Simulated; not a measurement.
# Fe (bcc type): how the settings move a single-point run

How sensitive is a single-point run of Fe (bcc type) to its settings? A reference run comes first, then one run with altered input.

Computed with an electronic-structure code (reference: DFT, PBE, all-electron LAPW, scalar-relativistic, unless a step's input says otherwise).

## Step 1: Starting point

The structure is cubic, space group Im-3m (No. 229). Conventional cell: a = 2.831 Å, b = 2.831 Å, c = 2.831 Å, α = 90.00°, β = 90.00°, γ = 90.00°. Fe (site symmetry m-3m) has 8 Fe at 2.45 Å as nearest neighbours.

As a file:

```cif
data_structure
_symmetry_space_group_name_H-M 'Im-3m'
_symmetry_Int_Tables_number 229
_cell_length_a 2.8314
_cell_length_b 2.8314
_cell_length_c 2.8314
_cell_angle_alpha 90.000
_cell_angle_beta 90.000
_cell_angle_gamma 90.000
_cell_volume 22.70
loop_
_atom_site_label
_atom_site_type_symbol
_atom_site_symmetry_multiplicity
_atom_site_Wyckoff_symbol
_atom_site_fract_x
_atom_site_fract_y
_atom_site_fract_z
_atom_site_occupancy
Fe1 Fe 2 a 0.00000 0.00000 0.00000 1
```

## Step 2: Reference

input.yaml

```yaml
crystal:
  lattice:
    - [2.8313533229, 0.0, 0.0]
    - [0.0, 2.8313533229, 0.0]
    - [0.0, 0.0, 2.8313533229]
  atoms:
    - { symbol: Fe, position: [0.0, 0.0, 0.0], spin: 2.5 }
    - { symbol: Fe, position: [0.5, 0.5, 0.5], spin: 2.5 }
magnetization:
  spin_polarized: true
kpoints:
  mp_grid: { grid: [14, 14, 14] }
scf:
  occupations: { method: fermi_dirac, width: 0.1 }
hamiltonian:
  xc: pbe
  pseudopotentials: { kind: all_electron, lapw: { basis_error: 0.001 } }
output:
  forces: true
  stress: true
  eigenvalues: true
```

Launch:

```bash
$ dft run input.yaml --threads 3 --pin off --max-ram 9216MiB --backend cpu --events-out ev --progress --plain --runs-dir out
```

## Step 3: Changing settings: occupations.method tetrahedron_uncorrected, accuracy high, width left out

Edit input.yaml of step 2 so:

```diff
@@ -13,3 +13,3 @@
 scf:
-  occupations: { method: fermi_dirac, width: 0.1 }
+  occupations: { method: tetrahedron_uncorrected }
 hamiltonian:
@@ -21 +21,2 @@
   eigenvalues: true
+accuracy: high
```

What does the calculation give? Wanted: for each run, ending; energy change; pressure; abs. moment; force.

**Answer**, as computed:

| run | ending | energy change | pressure (GPa) | abs. moment (μB) | force (eV/Å) | cycles | time |
| --- | --- | --- | --- | --- | --- | --- | --- |
| reference | converged | 0 | -0.1 | 4.54 | 0.00 | 10 | 22 s |
| 1: occupations.method tetrahedron_uncorrected, accuracy high, width left out | converged | +13.3 meV/atom (σ→0) | -0.1 | 4.55 | 0.00 | 13 | 25 s |

Residual by cycle in the longest SCF loop of each run; runs are numbered as in the table. The quantity is the density residual dr2, in eV.

```
cycle  reference    run 1
    1     0.0129   0.0324
    2    0.00391  0.00214
    3    0.00186  0.00231
    4     2.9e-5   6.3e-5
    5     1.0e-7   1.5e-5
    6     8.3e-8   5.4e-6
    8     1.2e-9   4.8e-6
    9    5.6e-12   1.2e-5
   10    4.8e-13   1.9e-6
   11          -   1.8e-6
   12          -   1.1e-8
   13          -  6.7e-12
```

**Reading.** Changing the smearing moves the energy by +13.3 meV/atom (σ→0 values). Cost: 13 SCF cycles against 10.

**Sources of the measured values.**

The phase is α-iron, space group Im-3m, stable at ambient pressure up to 911 °C and ferromagnetic below its Curie point. Values from reference works are called compiled below; they set the scale and are not fine tests.

The lattice constant is 2.83873 ± 0.00010 Å at room temperature and 4.2 GPa, from Rietveld refinement of neutron diffraction [2]. The bcc iron had formed by decomposition of a deuteride and made up just under half of the sample by mass [2]. A calculation should be compared at that pressure, since the lattice constant is larger at ambient pressure. In a 44 nm epitaxial film on MgO(001), EXAFS gives a nearest-neighbour distance of 2.467 ± 0.004 Å, with a general statistical error of 0.01 Å for such distances [5]. This is slightly below the usual bulk distance at ambient pressure.

The compiled room-temperature elastic constants are C₁₁ = 237, C₁₂ = 141 and C₄₄ = 116 GPa [1]. Polycrystalline iron has a Young's modulus of 213 GPa and a shear modulus of 83 GPa [8], which call for an orientational average of the calculated constants.

The compiled cohesive energy is 4.28 eV per atom at 0 K, relative to neutral ground-state atoms [7]. The α–γ transition at 911 °C takes up 0.90 kJ/mol [12]. It starts from paramagnetic iron, as the Curie point is 770 °C [10], so it does not measure the energy difference between ferromagnetic bcc and fcc iron at zero kelvin.

The same neutron refinement gives a moment of 2.1 ± 1.1 μB per atom [2], too uncertain to test a calculation; the usual value is roughly 2.2 μB. The compiled hyperfine field, from ⁵⁷Fe Mössbauer spectroscopy at 298 K, has a magnitude of 33.04 ± 0.03 T [3]; its sign is negative. The compiled spin-wave stiffness is 281 meV Å², one of several literature values between 266 and 310 meV Å² listed there [11], and the anisotropy constant K₁ is 4.8 × 10⁴ J/m³ at room temperature [9].

Low-temperature calorimetry gives a compiled electronic specific heat coefficient of 5.0 mJ/(mol K²) and a Debye temperature of 464 K [6]. The former includes many-body enhancement and so exceeds what the bare band density of states gives.

Valence-band photoemission at normal emission from epitaxial Fe on ZnSe(001) shows overlapping structures 0.3 and 0.8 eV below the Fermi level, and a further peak at 2.6 eV that is clear above two monolayers [13]. Earlier work on bulk Fe(001), quoted there, places the majority-spin features near Γ at 0.7 and 2.3 eV, and assigns a feature at 0.3 eV to minority spin [13]. Angular integration and photon energy may account for part of the difference. These are peak positions, not exact band energies at Γ, and correlation narrows the measured d bands relative to Kohn–Sham bands.

For the pure metal, the Fe 2p₃/₂ binding energy and the L₃ absorption edge both lie at 707.2 ± 0.1 eV [4]. Both involve a core hole, so neither should be compared with a ground-state core eigenvalue.

Sources

[1] a printed reference work, on elastic constants and waves in cubic crystals
[2] "Hexagonal Close-packed Iron Hydride behind the Conventional Phase Diagram" (2019, doi:10.1038/s41598-019-48817-7)
[3] a printed reference work, on Moessbauer parameters of iron-bearing minerals
[4] "Chemical Interaction and Electronic Structure in a Compositionally Complex Alloy: a Case Study by means of X-ray Absorption and X-ray Photoelectron Spectroscopy" (2020, arXiv:2009.11398)
[5] "Crystal structure and local ordering in epitaxial Fe$_{100-x}$Ga$_x$/MgO(001) films" (2018, arXiv:1802.08740)
[6] a printed reference work, on low temperature specific heats of metals
[7] a printed reference work, on covalent crystals and cohesive energies of elements
[8] a printed reference work, on elastic moduli of polycrystals and temperature coefficients
[9] a printed reference work, on magnetic properties of transition metals for spintronics
[10] a printed reference work, on magnetic properties of alloys, antiferromagnets and ferromagnetic elements
[11] a printed reference work, on exchange stiffness and micromagnetic parameters of ferromagnets
[12] a printed reference work, on enthalpies of phase change and heat capacities
[13] "Interface bonding of a ferromagnetic/semiconductor junction : a photoemission study of Fe/ZnSe(001)" (2006, arXiv:cond-mat/0601710)

Time and hardware: of two timed runs behind this (inputs of 2 atoms), the shorter took 22 s of wall time and the longer 25 s, on 3 threads of Arm Neoverse V2. The hosts were shared with other jobs. The program was a development build.
